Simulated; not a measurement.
**PbI2: stress in a strained cell**

PbI2 is deformed so: equal xy, yz and zx engineering shear strains of -1 %. What stress and forces result, by LAPW, PAW and all-electron datasets made for the crystal?

Program: an electronic-structure code. Level of theory: DFT PBEsol, scalar-relativistic. These are calculated values, not measurements.

**1. The structure to begin with**

The structure is trigonal, space group P-3m1 (No. 164). The conventional cell has a = 4.555 Å, b = 4.555 Å, c = 6.977 Å, α = 90.00°, β = 90.00°, γ = 120.00°. Pb (site symmetry -3m) has 6 I at 3.21 Å in its first shell of neighbours. I (site symmetry 3m) has 3 Pb at 3.21 Å in its first shell of neighbours.

Coordinates:

```cif
data_structure
_symmetry_space_group_name_H-M 'P 1'
_symmetry_Int_Tables_number 1
_cell_length_a 4.5550
_cell_length_b 4.5550
_cell_length_c 6.9770
_cell_angle_alpha 90.000
_cell_angle_beta 90.000
_cell_angle_gamma 120.000
_cell_volume 125.37
loop_
_atom_site_label
_atom_site_type_symbol
_atom_site_fract_x
_atom_site_fract_y
_atom_site_fract_z
_atom_site_occupancy
Pb1 Pb 0.00000 0.00000 0.00000 1
I1 I 0.33333 0.66667 0.26500 1
I2 I 0.66667 0.33333 0.73500 1
```

Atoms are numbered in the order of the input: Pb1, I2, I3.

**2. After the deformation**

Space group P-3m1 before, P-1 after.

**3. LAPW, all electrons**

The input, input.yaml:

```yaml
crystal:
  lattice:
    - [4.5550018558, -0.0227750093, -0.0227750093]
    - [-2.2972246645, 3.956134826, -0.008336232]
    - [-0.034885, -0.034885, 6.977]
  atoms:
    - { symbol: Pb, position: [0.0, 0.0, 0.0] }
    - { symbol: I, position: [0.3333333333, 0.6666666667, 0.265] }
    - { symbol: I, position: [0.6666666667, 0.3333333333, 0.735] }
kpoints:
  mp_grid: { grid: [8, 8, 5] }
  band_path:
    path:
      - [0.0, 0.0, 0.0]
      - [0.0, 0.0, 0.5]
      - [-0.5, 0.5, 0.0]
      - [0.0, 0.0, 0.0]
      - [0.0, -0.5, 0.0]
      - [-0.5, 0.0, 0.5]
      - [0.0, 0.0, 0.0]
      - [-0.5, 0.0, 0.0]
      - [0.0, -0.5, 0.5]
    npoints: 5
scf:
  occupations: { method: fermi_dirac, width: 0.02 }
hamiltonian:
  xc: pbesol
  pseudopotentials: { kind: all_electron, lapw: { basis_error: 0.001 } }
output:
  forces: true
  stress: true
  eigenvalues: true
```

Launch:

```
$ dft run input.yaml --threads 1 --pin off --max-ram 4096MiB --backend cpu --events-out ev --progress --plain --runs-dir out
```

Output (excerpt; [...] marks lines left out):

```text
LAPW: plane waves up to 6.881 Å⁻¹, error target 1.0e-3 eV per atom; small_component_spin mean_spin; I in spheres of 1.553 Å, 25 of its electrons in bands, Dirac shells []; Pb in spheres of 1.647 Å, 36 of its electrons in bands, Dirac shells []
[...]
Pseudopotentials: kind: all_electron
Pseudopotential: Pb, LAPW, valence charge 36, Koelling and Harmon's equation, gaussian nucleus
Pseudopotential: I, LAPW, valence charge 25, Koelling and Harmon's equation, gaussian nucleus
Functional definition: PBEsol
[...]
Crystal: 3 atoms, lattice volume = 125.356 Å³
Basis set: ecut = 180.3705188155637 eV, 675 PW (Γ), FFT grids on a1+a2, −a1, a3, exchange–correlation at level 2
Bands: 52, of which v1, the nominal top of the filled ones, is band 43 counted from 1 (42 counted from 0)
Symmetry: 2 space group operations
Space group: P-1 (ITA 2), of the structure as read, at distance tolerance 5.0e-5 Å
k-points: 162 of 320
[...]
SCF iter   1: F=—  HF=-955039.735610 eV  |F-HF|=—  |Δ(HF+E_count)|=         —  Δρ=1.18e-2  dr2=5.41e-1  ethr=6.29e-4  ⟨swp⟩=2.7  Hψ=52517  notcnv=0
[...]
SCF iter   8: F=-955039.577072 eV  HF=-955039.577072 eV  |F-HF|=1.14e-7  |Δ(HF+E_count)|=   1.82e-6  Δρ=5.72e-6  dr2=8.42e-8  ethr=7.44e-10  ⟨swp⟩=3.0  Hψ=25917  notcnv=0
[...]
NSCF: frozen V_eff on 41 k-points
SCF converged after 8 iterations
Free energy (F): -955039.577072 eV
[...]
E sigma→0 (E₀):  -955039.577072 eV
Fermi energy:    8.250221 eV
[...]
--- Forces (eV/Å), atoms counted from 1 ---
  atom   1  Pb     0.00000000     0.00000000     0.00000000
  atom   2  I      0.01936379     0.04720274     0.01021776
  atom   3  I     -0.01936379    -0.04720274    -0.01021776
[...]
--- Stress (GPa, compression-positive) ---
       -0.120795       0.014065       0.104560
        0.014065       0.157190       0.246458
        0.104560       0.246458       0.163108
  P = ⅓ Tr σ = 0.0665 GPa (0.665 kbar)
--- Band table (eV; the first three rows and the last of 162) ---
[...]
```

Wall time 2.5 min (1 thread of Arm Neoverse V1, shared host); peak memory 1.1 GiB.

In short: pressure 0.07 GPa; gap 2.11 eV, direct at X; largest force 0.052 eV/Å.

**4. Frozen-core PAW**

The input, input.yaml:

```yaml
crystal:
  lattice:
    - [4.5550018558, -0.0227750093, -0.0227750093]
    - [-2.2972246645, 3.956134826, -0.008336232]
    - [-0.034885, -0.034885, 6.977]
  atoms:
    - { symbol: Pb, position: [0.0, 0.0, 0.0] }
    - { symbol: I, position: [0.3333333333, 0.6666666667, 0.265] }
    - { symbol: I, position: [0.6666666667, 0.3333333333, 0.735] }
kpoints:
  mp_grid: { grid: [8, 8, 5] }
scf:
  occupations: { method: fermi_dirac, width: 0.02 }
hamiltonian:
  xc: pbesol
  pseudopotentials: { kind: paw }
output:
  forces: true
  stress: true
  eigenvalues: true
  efg: { contact_densities: true }
```

Launch:

```
$ dft run input.yaml --threads 1 --pin off --max-ram 4096MiB --backend cpu --events-out ev --progress --plain --runs-dir out
```

Output (excerpt; [...] marks lines left out):

```text
I, Pb: output.efg is read without spin–orbit coupling, which moves field gradients at and beside such atoms by some per cent and up to a factor of two; PAW files take it under magnetization.noncollinear and magnetization.spin_orbit
[...]
Pseudopotentials: kind: paw
Pseudopotential: Pb, paw, valence charge 14, recommended cutoff 420 eV (normal)
Pseudopotential: I, paw, valence charge 17, recommended cutoff 420 eV (normal)
[... 1 set-up line as earlier in the session ...]
[...]
Crystal: 3 atoms, lattice volume = 125.356 Å³
Basis set: ecut = 420 eV, 2455 PW (Γ), exchange–correlation on 64×64×96 points (8 copies of the dense FFT grid, shifted against one another)
Bands: 29, of which v1, the nominal top of the filled ones, is band 24 counted from 1 (23 counted from 0)
[... 2 set-up lines as earlier in the session ...]
k-points: 162 of 320
[...]
  atom   1  Pb     0.00000000     0.00000000     0.00000000
  atom   2  I      0.01936804     0.04718129     0.00910495
  atom   3  I     -0.01936804    -0.04718129    -0.00910495
[...]
--- Stress (GPa, compression-positive) ---
       -0.129682       0.014163       0.104639
        0.014163       0.148106       0.246429
        0.104640       0.246429       0.154084
  P = ⅓ Tr σ = 0.0575 GPa (0.575 kbar)
--- PAW observables at the nuclei: V_zz in 10²¹ V/m², potentials from the cell's mean, atoms counted from 1 ---
  atom   1  Pb V_zz =    -2.590772   η = 0.7328   by run symmetry: allowed
            electrostatic potential = -17474.616687 V   contact ρ = 16512027.259670 e/Å³
  atom   2  I  V_zz =    -0.975509   η = 0.5630   by run symmetry: allowed
            electrostatic potential = -8887.419661 V   contact ρ = 1601688.887757 e/Å³
  atom   3  I  V_zz =    -0.975509   η = 0.5630   by run symmetry: allowed
            electrostatic potential = -8887.419661 V   contact ρ = 1601688.887757 e/Å³
--- Band table (eV; the first three rows and the last of 162) ---
[...]
```

It took 33 s on 1 thread of Arm Neoverse V1, shared host; peak memory 0.71 GiB.

Result: pressure 0.06 GPa; gap on the k mesh 2.19 eV; largest force 0.052 eV/Å; Vzz Pb1 -2.59 (η = 0.73), I2 -0.98 (η = 0.56) (10²¹ V/m²).

**5. Datasets made for this crystal**

Changes to input.yaml since step 4:

```diff
@@ -15,3 +15,3 @@
   xc: pbesol
-  pseudopotentials: { kind: paw }
+  pseudopotentials: { kind: all_electron, datasets: crystal }
 output:
```

Launch:

```
$ dft run input.yaml --threads 1 --pin off --max-ram 4096MiB --backend cpu --events-out ev --progress --plain --runs-dir out
```

Output (excerpt; [...] marks lines left out):

```text
[...]
I, Pb: output.efg is read without spin–orbit coupling, which moves field gradients at and beside such atoms by some per cent and up to a factor of two; PAW files take it under magnetization.noncollinear and magnetization.spin_orbit
[...]
[... 1 set-up line as earlier in the session ...]
Pseudopotential: Pb, paw, valence charge 14, recommended cutoff 240 eV (normal), Koelling and Harmon's equation, gaussian nucleus
Pseudopotential: I, paw, valence charge 17, recommended cutoff 240 eV (normal), Koelling and Harmon's equation, gaussian nucleus
[... 1 set-up line as earlier in the session ...]
[...]
Crystal: 3 atoms, lattice volume = 125.356 Å³
Basis set: ecut = 240 eV, 1077 PW (Γ), exchange–correlation on 48×48×72 points (8 copies of the dense FFT grid, shifted against one another)
Bands: 18, of which v1, the nominal top of the filled ones, is band 14 counted from 1 (13 counted from 0)
[...]
        0.014049       0.154576       0.246465
        0.104577       0.246465       0.160537
  P = ⅓ Tr σ = 0.0639 GPa (0.639 kbar)
  It holds what live shells' own plane waves past their cutoff add
--- PAW observables at the nuclei: V_zz in 10²¹ V/m², potentials from the cell's mean, atoms counted from 1 ---
  atom   1  Pb V_zz =    -2.662929   η = 0.7328   by run symmetry: allowed
            electrostatic potential = -17471.451932 V   contact ρ = 16500551.996880 e/Å³
  atom   2  I  V_zz =    -0.987556   η = 0.5704   by run symmetry: allowed
            electrostatic potential = -8885.408310 V   contact ρ = 1601483.012994 e/Å³
  atom   3  I  V_zz =    -0.987556   η = 0.5704   by run symmetry: allowed
            electrostatic potential = -8885.408310 V   contact ρ = 1601483.012994 e/Å³
--- Band table (eV; the first three rows and the last of 162) ---
  k-point 0: bands = ["-8.8576", "-8.8564", "-8.8402", "-8.8321", "-8.8313", "-5.0627", "-4.3116", "0.2715", "6.0176", "6.1325", "6.2111", "6.2486", "6.2845", "6.4849", "9.5698", "10.4780"]
[...]
```

Wall time 41 s (1 thread of Arm Neoverse V1, shared host); peak memory 1 GiB.

Read from it: pressure 0.06 GPa; gap on the k mesh 2.19 eV; largest force 0.052 eV/Å; Vzz Pb1 -2.66 (η = 0.73), I2 -0.99 (η = 0.57) (10²¹ V/m²).

**6. Stress and forces compared**

Stress (GPa, compression positive):

```
          method     xx    yy    zz    yz    xz    xy
            LAPW  -0.12  0.16  0.16  0.25  0.10  0.01
             PAW  -0.13  0.15  0.15  0.25  0.10  0.01
crystal datasets  -0.12  0.15  0.16  0.25  0.10  0.01
```

Forces (eV/Å):

```
atom  LAPW x  LAPW y  LAPW z   PAW x   PAW y   PAW z  crystal datasets x  crystal datasets y  crystal datasets z
 Pb1   0.000   0.000   0.000   0.000   0.000   0.000               0.000               0.000               0.000
  I2   0.019   0.047   0.010   0.019   0.047   0.009               0.019               0.047               0.010
  I3  -0.019  -0.047  -0.010  -0.019  -0.047  -0.009              -0.019              -0.047              -0.010
```

| method | pressure (GPa) | gap on the k mesh (eV) | largest force (eV/Å) | Vzz Pb1 (10²¹ V/m²) | Vzz I2 (10²¹ V/m²) | SCF cycles, by the record's count |
| --- | --- | --- | --- | --- | --- | --- |
| LAPW | 0.07 | 2.19 | 0.052 | – | – | 8 |
| PAW | 0.06 | 2.19 | 0.052 | -2.59 | -0.98 | 6 |
| crystal datasets | 0.06 | 2.19 | 0.052 | -2.66 | -0.99 | 9 |

**7. What came out**

```
                                 quantity                                           value
                                 pressure  LAPW 0.07, PAW 0.06, crystal datasets 0.06 GPa
largest shear or deviatoric stress (LAPW)                                        0.25 GPa
```

The largest part of the stress beyond the pressure is 0.25 GPa in size, in the yz component; the atoms are carried along and not relaxed. No run of the undeformed cell stands beside it, so pressure and stress hold what the given cell had before the change, as far as its symmetry allows. PAW: stress within 0.01 GPa of LAPW, forces within 2 meV/Å. Crystal datasets: stress within 0.01 GPa of LAPW, forces within 1 meV/Å. Spin-orbit coupling is left out, though the cell holds Pb; in elements this heavy it can shift bands and gaps by tenths of an eV.

These are semilocal Kohn-Sham gaps, which aren't the measured quantity. Such gaps usually fall short of the measured ones; spin-orbit coupling, left out here, narrows gaps with I, Pb, so the two errors partly cancel.
